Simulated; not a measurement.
Geometry optimisation: input, command and trajectory.

```yaml
crystal:
  lattice:
    - [5.001500371, 0.0, 0.0]
    - [0.0, 5.001500371, 0.0]
    - [0.0, 0.0, 5.001500371]
  atoms:
    - { symbol: Al, position: [0.8440284654, 0.8440284654, 0.8440284654] }
    - { symbol: Al, position: [0.6559715346, 0.1559715346, 0.3440284654] }
    - { symbol: Al, position: [0.3440284654, 0.6559715346, 0.1559715346] }
    - { symbol: Al, position: [0.1559715346, 0.3440284654, 0.6559715346] }
    - { symbol: Pd, position: [0.1467558369, 0.1467558369, 0.1467558369] }
    - { symbol: Pd, position: [0.3532441631, 0.8532441631, 0.6467558369] }
    - { symbol: Pd, position: [0.6467558369, 0.3532441631, 0.8532441631] }
    - { symbol: Pd, position: [0.8532441631, 0.6467558369, 0.3532441631] }
basis:
  ecutwfc: 420
kpoints:
  mp_grid: { grid: [8, 8, 8] }
hamiltonian:
  xc: pbe
scf:
  occupations: { method: gaussian, width: 0.1 }
output:
  forces: true
  stress: true
  eigenvalues: true
relax:
  adjacent_minimum: "off"
  f_tol: 0.01
  max_steps: 30
```

```bash
dft run input.yaml --threads 2 --pin off --max-ram 5120MiB --backend cpu --events-out ev --progress --plain --runs-dir out
```

All numbers below come from DFT PBE, scalar-relativistic, plane waves, PAW.

The volume is held at 1.06 times that of the relaxed cell.

Of 3 frames 3 are shown, positions in Å and forces in eV/Å; the SCF threshold varies from step to step.

```xyz
8
Lattice="5.0015 0.0000 0.0000 0.0000 5.0015 0.0000 0.0000 0.0000 5.0015" Properties=species:S:1:pos:R:3:forces:R:3 pbc="T T T" step=1 free_energy_over_end_meV_per_atom=0.08
Al    4.2214    4.2214    4.2214   -0.0106   -0.0106   -0.0106
Al    3.2808    0.7801    1.7207    0.0106    0.0106   -0.0106
Al    1.7207    3.2808    0.7801   -0.0106    0.0106    0.0106
Al    0.7801    1.7207    3.2808    0.0106   -0.0106    0.0106
Pd    0.7340    0.7340    0.7340   -0.0190   -0.0190   -0.0190
Pd    1.7668    4.2675    3.2348    0.0190    0.0190   -0.0190
Pd    3.2348    1.7668    4.2675   -0.0190    0.0190    0.0190
Pd    4.2675    3.2348    1.7668    0.0190   -0.0190    0.0190
8
Lattice="5.0015 0.0000 0.0000 0.0000 5.0015 0.0000 0.0000 0.0000 5.0015" Properties=species:S:1:pos:R:3:forces:R:3 pbc="T T T" step=2 free_energy_over_end_meV_per_atom=0.02
Al    4.2204    4.2204    4.2204   -0.0052   -0.0052   -0.0052
Al    3.2819    0.7811    1.7196    0.0052    0.0052   -0.0052
Al    1.7196    3.2819    0.7811   -0.0052    0.0052    0.0052
Al    0.7811    1.7196    3.2819    0.0052   -0.0052    0.0052
Pd    0.7318    0.7318    0.7318   -0.0104   -0.0104   -0.0104
Pd    1.7689    4.2697    3.2326    0.0104    0.0104   -0.0104
Pd    3.2326    1.7689    4.2697   -0.0104    0.0104    0.0104
Pd    4.2697    3.2326    1.7689    0.0104   -0.0104    0.0104
8
Lattice="5.0015 0.0000 0.0000 0.0000 5.0015 0.0000 0.0000 0.0000 5.0015" Properties=species:S:1:pos:R:3:forces:R:3 pbc="T T T" step=3 free_energy_over_end_meV_per_atom=0.00
Al    4.2195    4.2195    4.2195   -0.0006   -0.0006   -0.0006
Al    3.2828    0.7820    1.7187    0.0006    0.0006   -0.0006
Al    1.7187    3.2828    0.7820   -0.0006    0.0006    0.0006
Al    0.7820    1.7187    3.2828    0.0006   -0.0006    0.0006
Pd    0.7292    0.7292    0.7292    0.0002    0.0002    0.0002
Pd    1.7716    4.2723    3.2299   -0.0002   -0.0002    0.0002
Pd    3.2299    1.7716    4.2723    0.0002   -0.0002   -0.0002
Pd    4.2723    3.2299    1.7716   -0.0002    0.0002   -0.0002
```

It took 32 s on 2 threads of Arm Neoverse V2, with other jobs on the host, peak memory 0.47 GiB.